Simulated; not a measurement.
The system is NaVS2.

```
V S Na
1.0
     1.79930    1.03883    6.46105
    -1.79930    1.03883    6.46105
     0.00000   -2.07765    6.46105
V S Na
1 2 1
Direct
  0.00000 0.00000 0.00000
  0.73562 0.73562 0.73562
  0.26438 0.26438 0.26438
  0.50000 0.50000 0.50000
```

The cell comes from a database or a generator and needn't be the stable form of this composition.

Base run:

| Quantity | Value |
| --- | --- |
| Program | unnamed code |
| Functional | r2SCAN |
| Potentials or basis | built-in PAW |
| Cutoff | 500 eV |
| Density cutoff | 2000 eV |
| k mesh | 9 × 9 × 9 |
| Occupations | fermi-dirac, width 0.05 eV |
| Spin | collinear spin, ferromagnetic start |
| Starting moments | [2.0, 0.0, 0.0, 0.0] μB |
| Hubbard terms | V d U = 3 eV |

Its results: band gap on the k mesh 1.75 eV, indirect (least direct gap 1.80 eV); pressure 2.8 GPa; net moment 2.00 μB per cell; site moments V +1.85; S -0.05; Na -0.00 μB; largest force 0.191 eV/Å.

**Question.** The run is repeated on the same cell with these changes: hubbard terms from V d U = 3 eV to V d U = 4 eV. What comes out?

**Answer.** Band gap on the k mesh 2.05 eV, indirect (least direct gap 2.07 eV); pressure 3.5 GPa; net moment 2.00 μB per cell; site moments V +1.88; S -0.06; Na -0.00 μB; largest force 0.269 eV/Å.

Caveats: the magnetic or orbital state may not be the lowest; the PAW data sets come from PBE, with cores solved anew for the run's functional, which leaves a small shift of forces and pressure.

Not every run made on this cell is shown here.

Of two timed runs behind this (r2SCAN+U band structure; inputs of 4 atoms), the shorter needed 2.7 min of wall time and the longer 2.9 min, on 2 threads of Arm Neoverse V2. Launch command: `dft run input.yaml --threads 2 --pin off --max-ram 5632MiB --backend cpu --events-out ev --progress --plain --runs-dir out`. The hosts were shared, and the program was a development build.
